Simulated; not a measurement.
Crystal: ZrPbO3.

```
Pb Zr O
1.0
     4.20893    0.00000    0.00000
     0.00000    4.20893    0.00000
     0.00000    0.00000    4.20893
Pb Zr O
1 1 3
Direct
  0.50000 0.50000 0.50000
  0.00000 0.00000 0.00000
  0.00000 0.50000 0.00000
  0.00000 0.00000 0.50000
  0.50000 0.00000 0.00000
```

The cell is a database's computed one.

Base run:

- Program: an electronic-structure code
- Functional: r2SCAN
- Potentials or basis: built-in PAW
- Cutoff: 500 eV (not typed: the program's choice for these potentials)
- k mesh: 6 × 6 × 6
- Occupations: fermi-dirac, width 0.05 eV
- Spin: no spin polarisation
- Hubbard terms: Zr d U = 8 eV

Its results: band gap on the k mesh 2.60 eV, indirect (least direct gap 2.77 eV); pressure -1.0 GPa.

Q: The run is repeated on the same cell with these changes: hubbard terms from Zr d U = 8 eV to Zr d U = 4 eV. What comes out?

A: Band gap on the k mesh 2.67 eV, indirect (least direct gap 2.81 eV); pressure -3.6 GPa.

Caveats: spin-orbit coupling is left out, which as a rule narrows the gap of such compounds by several tenths of an eV; the PAW data sets come from PBE, with cores solved anew for the run's functional, which leaves a small shift of forces and pressure; the density of states is complete only up to the lowest level of the last band computed.

A k mesh can miss the band edges.

Of two timed runs behind this (inputs of 5 atoms), the shorter needed 8.7 s of wall time and the longer 9.4 s, on 2 threads of Arm Neoverse V1. Launch command: `dft run input.yaml --threads 2 --pin off --max-ram 5632MiB --backend cpu --events-out ev --progress --plain --runs-dir out`. The hosts were shared, so the times are rough. The program was a development build.
